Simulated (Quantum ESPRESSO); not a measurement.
# Ti (P6_3/mmc) in Quantum ESPRESSO: settings compared, part 2 of 2

Quantum ESPRESSO 7.5. The steps go on from the part before.

### Step 4. Single point, LDA, 16.93 Å³/atom

pw.in reads:

```
&CONTROL
  calculation = 'scf'
  prefix = 'pwscf'
  outdir = './tmp'
  pseudo_dir = './pseudo'
  tstress = .true.
  disk_io = 'nowf'
/
&SYSTEM
  ibrav = 0
  nat = 2
  ntyp = 1
  ecutwfc = 45
  ecutrho = 360
  nbnd = 19
  occupations = 'smearing'
  smearing = 'fd'
  degauss = 0.00367493
/
&ELECTRONS
  conv_thr = 4d-10
  electron_maxstep = 120
  mixing_beta = 0.5
/
ATOMIC_SPECIES
Ti    47.8670 ti_lda_v1.4.uspp.F.UPF
CELL_PARAMETERS angstrom
   2.9101302477    0.0000000000    0.0000000000
  -1.4550651239    2.5202467229    0.0000000000
   0.0000000000    0.0000000000    4.6167490031
ATOMIC_POSITIONS crystal
Ti     0.6666666667    0.3333333333    0.7500000000
Ti     0.3333333333    0.6666666667    0.2500000000
K_POINTS automatic
10 10 6 0 0 0
```

Run with:

```
OMP_NUM_THREADS=1 mpirun -n 2 pw.x -nk 2 -in pw.in > pw.out
```

The run converged. Its results:

| Item | Value |
| --- | --- |
| Free energy | -3244.6523 eV |
| Pressure | -5.8 GPa |
| Band gap on the k mesh | none (metal or under the smearing width) |

### Step 5. Single point, LDA, 17.28 Å³/atom

pw.in, as its differences from that of step 4:

```diff
@@ -27,5 +27,5 @@
 CELL_PARAMETERS angstrom
-   2.9101302477    0.0000000000    0.0000000000
-  -1.4550651239    2.5202467229    0.0000000000
-   0.0000000000    0.0000000000    4.6167490031
+   2.9302007457    0.0000000000    0.0000000000
+  -1.4651003729    2.5376282840    0.0000000000
+   0.0000000000    0.0000000000    4.6485896576
 ATOMIC_POSITIONS crystal
```

Run with:

```
OMP_NUM_THREADS=1 mpirun -n 2 pw.x -nk 2 -in pw.in > pw.out
```

It converged, with:

- Free energy: -3244.6223 eV
- Pressure: -7.9 GPa
- Band gap on the k mesh: none (metal or under the smearing width)

### Step 6. Single point, LDA, 17.64 Å³/atom

pw.in, as its differences from that of step 5:

```diff
@@ -27,5 +27,5 @@
 CELL_PARAMETERS angstrom
-   2.9302007457    0.0000000000    0.0000000000
-  -1.4651003729    2.5376282840    0.0000000000
-   0.0000000000    0.0000000000    4.6485896576
+   2.9500000000    0.0000000000    0.0000000000
+  -1.4750000000    2.5547749412    0.0000000000
+   0.0000000000    0.0000000000    4.6800000000
 ATOMIC_POSITIONS crystal
```

Potentials or basis: GBRV 1.5 LDA.

Run with:

```
OMP_NUM_THREADS=1 mpirun -n 2 pw.x -nk 2 -in pw.in > pw.out
```

The run converged. Its results:

```
Free energy            : -3244.5837 eV
Pressure               : -9.7 GPa
Band gap on the k mesh : none (metal or under the smearing width)
```

### Step 7. Single point, LDA, 17.99 Å³/atom

pw.in, as its differences from that of step 6:

```diff
@@ -27,5 +27,5 @@
 CELL_PARAMETERS angstrom
-   2.9500000000    0.0000000000    0.0000000000
-  -1.4750000000    2.5547749412    0.0000000000
-   0.0000000000    0.0000000000    4.6800000000
+   2.9695369932    0.0000000000    0.0000000000
+  -1.4847684966    2.5716944736    0.0000000000
+   0.0000000000    0.0000000000    4.7109942807
 ATOMIC_POSITIONS crystal
```

Run with:

```
OMP_NUM_THREADS=1 mpirun -n 2 pw.x -nk 2 -in pw.in > pw.out
```

The run converged. Its results:

| Item | Value |
| --- | --- |
| Free energy | -3244.5371 eV |
| Pressure | -11.5 GPa |
| Band gap on the k mesh | none (metal or under the smearing width) |

### Step 8. Single point, LDA, 18.34 Å³/atom

pw.in, as its differences from that of step 7:

```diff
@@ -27,5 +27,5 @@
 CELL_PARAMETERS angstrom
-   2.9695369932    0.0000000000    0.0000000000
-  -1.4847684966    2.5716944736    0.0000000000
-   0.0000000000    0.0000000000    4.7109942807
+   2.9888202413    0.0000000000    0.0000000000
+  -1.4944101206    2.5883942563    0.0000000000
+   0.0000000000    0.0000000000    4.7415860099
 ATOMIC_POSITIONS crystal
```

Run with:

```
OMP_NUM_THREADS=1 mpirun -n 2 pw.x -nk 2 -in pw.in > pw.out
```

Results (log left out):

```yaml
Free_energy: -3244.4833 eV
Pressure: -13.0 GPa
Band_gap_on_the_k_mesh: none (metal or under the smearing width)
```

### Step 9. Single point, LDA, 18.69 Å³/atom

pw.in, as its differences from that of step 8:

```diff
@@ -27,5 +27,5 @@
 CELL_PARAMETERS angstrom
-   2.9888202413    0.0000000000    0.0000000000
-  -1.4944101206    2.5883942563    0.0000000000
-   0.0000000000    0.0000000000    4.7415860099
+   3.0078578261    0.0000000000    0.0000000000
+  -1.5039289131    2.6048812885    0.0000000000
+   0.0000000000    0.0000000000    4.7717880089
 ATOMIC_POSITIONS crystal
```

Potentials or basis: GBRV 1.5 LDA.

Run with:

```
OMP_NUM_THREADS=1 mpirun -n 2 pw.x -nk 2 -in pw.in > pw.out
```

Results (log left out):

| Property | Result |
| --- | --- |
| Free energy | -3244.4230 eV |
| Pressure | -14.4 GPa |
| Band gap on the k mesh | none (metal or under the smearing width) |

### Step 10. Equation of state, LDA

This step only gathers the single runs of the series.

Results:

```
Equilibrium volume                        : 16.11 Å³/atom (rough: see the caveat)
Bulk modulus at fixed shape and positions : 126 GPa (rough)
```

Energy against volume, from the lowest point:
```tsv
volume (Å³/atom)	energy (meV/atom)
16.577	0.00
16.930	10.13
17.283	25.09
17.636	44.42
17.988	67.73
18.341	94.63
18.694	124.76
```

Caveat: the minimum lies near or beyond the end of the volumes run; the cell was scaled at fixed shape and fractional positions, which overstates the stiffness of a crystal with free parameters, most of all of layers and chains.

### Step 11. For comparison

An earlier run on the cell as given: functional PBEsol; potentials or basis GBRV 1.5 PBEsol; cutoff 612 eV; density cutoff 4898 eV; k mesh 10 × 10 × 6; occupations fermi-dirac, width 0.05 eV; no spin polarisation.

- Pressure: -5.7 GPa
- Band gap on the k mesh: none (metal or under the smearing width)

### Step 12. Summary

| task | level | potentials or basis | form of the LDA correlation | gap on the mesh (eV) | pressure (GPa) |
| --- | --- | --- | --- | --- | --- |
| band structure | PBEsol | GBRV 1.5 PBEsol | - | none | -5.7 |
| equation of state | LDA | GBRV 1.5 LDA | PZ81 | - | - |
| single point | PBEsol | GBRV 1.5 PBEsol | - | none | -5.7 |

Alike in all rows: no spin polarisation; cell as given; k mesh 10 × 10 × 6; cutoff (eV) 612; smearing fermi-dirac 0.05 eV.

Caveats: the minimum lies near or beyond the end of the volumes run (some runs); the cell was scaled at fixed shape and fractional positions, which overstates the stiffness of a crystal with free parameters, most of all of layers and chains (some runs).

Total energies depend on the potentials used, so only differences within one code and one set of settings carry meaning.
